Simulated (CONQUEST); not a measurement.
# Pb under changes of volume

One of the cells (40.672 Å³/atom); the others are scaled copies at fixed shape and fractional positions:

```xyz
4
Lattice="4.8635 0.0000 0.0000 0.0000 4.8635 0.0000 0.0000 0.0000 6.8780" Properties=species:S:1:pos:R:3 pbc="T T T"
Pb    0.0000    2.4317    5.1585
Pb    2.4317    0.0000    1.7195
Pb    0.0000    0.0000    0.0000
Pb    2.4317    2.4317    3.4390
```

This isn't the form of Pb at room conditions, which is fcc.

| Property | Result |
| --- | --- |
| Program | CONQUEST 1.3 |
| Functional | PBEsol |
| Potentials or basis | PseudoDojo NC PBEsol, DZP, grid of 48 × 48 × 72 points |
| k mesh | 6 × 6 × 4 |
| Occupations | fermi-dirac, width 0.05 eV |
| Spin | no spin polarisation |

```tsv
volume (Å³/atom)	energy over the lowest point (meV/atom)	pressure (GPa)
38.232	21.58	2.7
39.045	?	?
39.859	3.45	1.0
40.672	0.03	0.3
41.486	0.00	-0.3
42.299	3.09	-0.9
43.112	8.71	-1.3
```

What does the run at 39.045 Å³/atom give?

Energy over the lowest point 10.39 meV/atom; pressure 1.7 GPa.

Worked out: A Birch-Murnaghan fit of order 3 (a polynomial in V^(-2/3)) to the other rows has its minimum at 41.08 Å³/atom with B0 = V·E''(V) = 31 GPa and B' = 4.1. It gives 10.46 meV/atom at 39.045 Å³/atom, against the run's 10.39, and -dE/dV = 1.8 GPa, against 1.7.

Energies are extrapolated to zero smearing.

Caveats: the basis of atomic orbitals isn't converged, which shifts pressures, moduli and gaps; the run breaks the cell's symmetry a little.

Run times: 7 timed runs behind this (PBEsol equation of state) took 26 to 31 s of wall time each (median 28 s), on one thread of Intel Xeon 6975P-C (Granite Rapids). Launch command: `OMP_NUM_THREADS=1 Conquest`. The hosts were shared with other jobs, which can slow a run.
